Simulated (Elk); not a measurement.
A run of Elk 11.2.3 (patched build):

Contents of elk.in:

```
tasks
  0
  21

xctype
  3

rgkmax
  8.0

gmaxvr
  14.0

lmaxapw
  10

lmaxo
  10

nrmtscf
  1.5

nempty
  8

epspot
  1e-06

epsengy
  1e-05

maxscl
  120

stype
  3

swidth
  0.001837466

tforce
  .true.

plot1d
  12 80
  0.0 0.0 0.0
  0.4338904303 0.4338904303 0.0
  0.0 0.5 0.0
  0.0 0.5 0.5
  0.4338904303 0.4338904303 0.5
  0.0 0.0 0.5
  0.0 0.0 0.0
  -0.5 0.5 0.0
  -0.4338904303 0.5661095697 0.0
  -0.4338904303 0.5661095697 0.5
  -0.5 0.5 0.5
  -0.5 0.5 0.0

sppath
  './'

avec
  3.43207901357 -4.00172939493 0.00000000000
  3.43207901357 4.00172939493 0.00000000000
  0.00000000000 0.00000000000 7.18839345615

atoms
  2
  'Ti.in'
  1
  0.5000000000 0.5000000000 0.0000000000   0.000 0.000 0.000
  'Si.in'
  1
  0.0000000000 0.0000000000 0.5000000000   0.000 0.000 0.000

ngridk
  10 10 7
```

Ti.in

```
 'Ti'                                       : spsymb
 'titanium'                                 : spname
  -22.0000                                  : spzn
   87256.20317                              : spmass
  0.426401E-06    2.4000    49.1981    500    : rminsp, rmt, rmaxsp, nrmt
   9                                        : nstsp
   1   0   1   2.00000  T                   : nsp, lsp, ksp, occsp, spcore
   2   0   1   2.00000  T
   2   1   1   2.00000  T
   2   1   2   4.00000  T
   3   0   1   2.00000  F
   3   1   1   2.00000  F
   3   1   2   4.00000  F
   3   2   2   2.00000  F
   4   0   1   2.00000  F
   1                                        : apword
    0.1500   0  F                           : apwe0, apwdm, apwve
   0                                        : nlx
   5                                        : nlorb
   0   2                                    : lorbl, lorbord
    0.1500   0  F                           : lorbe0, lorbdm, lorbve
    0.1500   1  F
   1   2                                    : lorbl, lorbord
    0.1500   0  F                           : lorbe0, lorbdm, lorbve
    0.1500   1  F
   2   2                                    : lorbl, lorbord
    0.1500   0  F                           : lorbe0, lorbdm, lorbve
    0.1500   1  F
   0   2                                    : lorbl, lorbord
    0.1500   0  F                           : lorbe0, lorbdm, lorbve
   -2.2872   0  T
   1   2                                    : lorbl, lorbord
    0.1500   0  F                           : lorbe0, lorbdm, lorbve
   -1.4164   0  T
```

File Si.in:

```
 'Si'                                       : spsymb
 'silicon'                                  : spname
  -14.0000                                  : spzn
   51196.73458                              : spmass
  0.534522E-06    2.2000    46.0261    400    : rminsp, rmt, rmaxsp, nrmt
   7                                        : nstsp
   1   0   1   2.00000  T                   : nsp, lsp, ksp, occsp, spcore
   2   0   1   2.00000  T
   2   1   1   2.00000  T
   2   1   2   4.00000  T
   3   0   1   2.00000  F
   3   1   1   1.00000  F
   3   1   2   1.00000  F
   1                                        : apword
    0.1500   0  F                           : apwe0, apwdm, apwve
   0                                        : nlx
  3    : nlorb
   0   2                                    : lorbl, lorbord
    0.1500   0  F                           : lorbe0, lorbdm, lorbve
    0.1500   1  F
   1   2                                    : lorbl, lorbord
    0.1500   0  F                           : lorbe0, lorbdm, lorbve
    0.1500   1  F
   2   2
    0.3000   0  F
    0.3000   1  F
```

Potentials or basis: APW+lo.

Command:

```console
$ OMP_NUM_THREADS=2 elk
```

Hardware: 2 threads of Arm Neoverse V2, with other jobs on the host.

Question: Estimate the wall time of this run.

Answer: Run time: 34 s on 2 threads of Arm Neoverse V2, with other jobs on the host, peak memory 0.11 GiB. Counts: scf iterations 16, k points 124, basis 161.
